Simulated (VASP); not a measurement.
# ZnS: self-consistent run

ZnS, Imm2 (no. 44), 2 atoms in the cell. R2SCAN; PAW potentials Zn, S (PBE set).

The cell is changed on purpose: last atom moved by 0.08 Å along z, cell strained by +1.0% along z.

What the run is for: all.

## Input

INCAR:
```
  METAGGA = R2SCAN
  ISMEAR = 0
  SIGMA = 0.03
  LWAVE = F
  LCHARG = F
  ISIF = 2
  PREC = Accurate
  LASPH = T
  LREAL = F
  ALGO = Normal
  EDIFF = 1E-7
  NELM = 120
  GGA_COMPAT = F
  ENCUT = 720
  EFERMI = MIDGAP
  LMIXTAU = T
  KPAR = 2
  NBANDS = 19
```

KPOINTS:
```
Automatic mesh
0
Gamma
  14 14 14
  0 0 0
```

POSCAR:
```
ZnS
1.0
    0.0000000000      2.7020000000      2.7290200000
    2.7020000000      0.0000000000      2.7290200000
    2.7020000000      2.7020000000      0.0000000000
Zn S
1 1
Direct
    0.7500000000      0.7500000000      0.7500000000
    0.0148038500      0.0148038500     -0.0148038500
```

Commands:
```
cat potpaw_PBE.64/Zn/POTCAR potpaw_PBE.64/S/POTCAR > POTCAR
mpirun -np 2 vasp_std > vasp.out
```

## Result

- Pressure (GPa): -1.15
- Gap on the mesh (eV): 2.564
- Fermi level (eV): 3.088

Levels at the zone centre (eV from the valence top there):

| 1 | 2 | 3 |
|---|---|---|
| -0.083 | 0.000 | 2.564 |

The largest force is 0.450 eV/A.

VASP 6.6.1 took 3036 s on 2 cores (AMD EPYC 7R43 (Zen 3)), a shared host.
